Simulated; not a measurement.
**Structure relaxation of YPb3**

Computed with an electronic-structure code, DFT PBE, scalar-relativistic, plane waves, PAW. Cutoff 420 eV, Γ-centred k mesh, Gaussian smearing, no spin polarisation in the final step.

The start is a database structure of YPb3, space group Pm-3m (No. 221).

```
CELL_PARAMETERS angstrom
4.82300 0.00000 0.00000
0.00000 4.82300 0.00000
0.00000 0.00000 4.82300
ATOMIC_POSITIONS crystal
Y 0.00000 0.00000 0.00000
Pb 0.00000 0.50000 0.50000
Pb 0.50000 0.00000 0.50000
Pb 0.50000 0.50000 0.00000
```

Steps on the 10×10×10 mesh (4 atoms). 4 of 5 steps are shown, and the free energy counts from the last. Trial steps that were taken back and renewals of the plane-wave basis can be among the rows.

```
step  ΔF (meV/atom) V (Å³/atom) P (GPa)
   1           10.2        28.05     2.54
   2            1.7        29.94    -0.86
   3            0.2        29.43    -0.07
   5            0.0        29.39     0.00
```

A final relaxation ran on a 10×10×10 mesh. The relaxed crystal, Pm-3m (No. 221):

```
Y Pb
1.0
     4.89861    0.00000    0.00000
     0.00000    4.89861    0.00000
     0.00000    0.00000    4.89861
Y Pb
1 3
Direct
  0.00000 0.00000 0.00000
  0.00000 0.50000 0.50000
  0.50000 0.00000 0.50000
  0.50000 0.50000 0.00000
```

- Volume per atom: 29.39 Å³
- Density: 10.04 g/cm³
- Energy over the elements: -0.29 eV/atom
- Gap on the 10×10×10 mesh: 0 eV (a metal)

The zero of energy is the elements' standard structures at the same level; no fitted shifts are applied.

The final run used a 10×10×10 mesh on its 4-atom cell and 0.10 eV smearing. For metals, differences of a few meV/atom aren't resolved. Spin–orbit coupling is left out.

A structure relaxed within its symmetry needn't be a true minimum.

Cost: 2 runs of about 1.2 core-minutes in all, on Arm Neoverse V1 (shared hosts).